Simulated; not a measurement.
## TaBiO4: field gradients at two levels of theory

Cell: a Materials Project structure (computed, not necessarily an observed phase).

```cif
data_TaBiO4
_symmetry_space_group_name_H-M 'Pnna'
_symmetry_Int_Tables_number 52
_cell_length_a 5.6624
_cell_length_b 11.7926
_cell_length_c 4.9798
_cell_angle_alpha 90.000
_cell_angle_beta 90.000
_cell_angle_gamma 90.000
loop_
_atom_site_label
_atom_site_type_symbol
_atom_site_symmetry_multiplicity
_atom_site_Wyckoff_symbol
_atom_site_fract_x
_atom_site_fract_y
_atom_site_fract_z
Ta Ta 4 d 0.8660 0.2500 0.7500
Bi Bi 4 c 0.7500 0.5000 0.2238
O9 O 8 e 0.0836 0.5978 0.0872
O17 O 8 e 0.1450 0.3052 0.5066
```

One atom of each set is listed.

First run. All values are calculated (DFT, PBE, plane waves and PAW, scalar-relativistic, 420 eV cutoff, Γ-centred 4×2×5 k-points, Fermi–Dirac smearing 0.02 eV), not measured.

```tsv
site	V_zz (10²¹ V/m²)	η
Ta	-6.09	0.39
Bi	-39.9	0.18
O9	5.44	0.94
O17	-1.40	0.88
```

Second run. The same atoms and settings, except that the functional is r2SCAN and the cutoff is 500 eV.

(1) Given the first result, estimate the second.

Results:

(1) 

```csv
site,V_zz,η,change of V_zz
Ta,-5.98,0.37,+0.11
Bi,-43.4,0.21,-3.51
O9,5.50,0.94,+0.06
O17,-1.43,0.91,-0.03
```

The largest change of V_zz is on Bi, from -39.9 to -43.4. In per cent, |V_zz| changes by -2 on Ta, +9 on Bi, +1 to +2 on O (all sites that start above 0.5).

Spin–orbit coupling is left out, which by the program's warning shifts gradients at and beside heavy atoms such as Bi by some per cent, and by up to a factor of two. With these PAW files V_zz is typically within 2 to 3 % of all-electron values, but misses above 10 % occur on Ta.
For the first run: At this cell the principal stresses reach 5 GPa in size with PBE, which can matter for small gradients.

Run times: of two timed runs behind this (inputs of 24 atoms), the shorter needed 67 s of wall time and the longer 2.2 min, on one thread of Arm Neoverse V2. Launch command: `dft run input.yaml --threads 1 --pin off --max-ram 2560MiB --backend cpu --events-out ev --progress --plain --runs-dir out`. The hosts were shared with other jobs. The program was a development build.
